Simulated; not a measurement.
Runs of the program on TiAu. Symmetry: P-6m2, No. 187, hexagonal system. Conventional cell: a = 2.986 Å, b = 2.986 Å, c = 4.554 Å, α = 90.00°, β = 90.00°, γ = 120.00°. Au (site symmetry -6m2) has 6 Ti at 2.86 Å and 6 Au at 2.99 Å as nearest neighbours. Ti (site symmetry -6m2) is surrounded by 6 Au at 2.86 Å and 6 Ti at 2.99 Å. Measurements of this composition are mostly on another form, of space group No. 51.

```csv
level,cutoff (eV),gap on the mesh (eV),pressure (GPa),relaxed volume (Å³/atom)
PBEsol,420,none,0.0,(b)
BLYP,420,none,0.0,19.40
revPBE,420,none,0.0,17.92
r2SCAN,500,none,0.0,17.35
LDA,420,none,0.0,(a)
```

Alike in all rows: task relaxation of cell and atoms; potentials or basis built-in PAW; no spin polarisation; cell relaxed; k mesh 10 × 10 × 6; smearing fermi-dirac 0.05 eV.

Problem. Fill in the values left out.

Solution. (a) 15.99; (b) 16.52.

Caveats: the plane-wave basis is chosen anew once the cell has moved, so the energies of steps on either side of that aren't comparable; the PAW data sets come from PBE, with cores solved anew for the run's functional, which leaves a small shift of forces and pressure.

A k mesh can miss the band edges, and the runs leave out spin-orbit coupling on Au.

A gap of «none» marks a metal or a gap under the smearing width.

Runs at the PBE level aren't shown here.

Wall times with 2 atoms in the input: PBEsol cell relaxation, 16 s; revPBE cell relaxation, 19 s; LDA cell relaxation, 22 s; BLYP cell relaxation, 34 s; r2SCAN cell relaxation, 45 s. They ran on 2 threads of Arm Neoverse V1. This isn't a like-for-like benchmark. The hosts were shared with other jobs. The program was a development build.
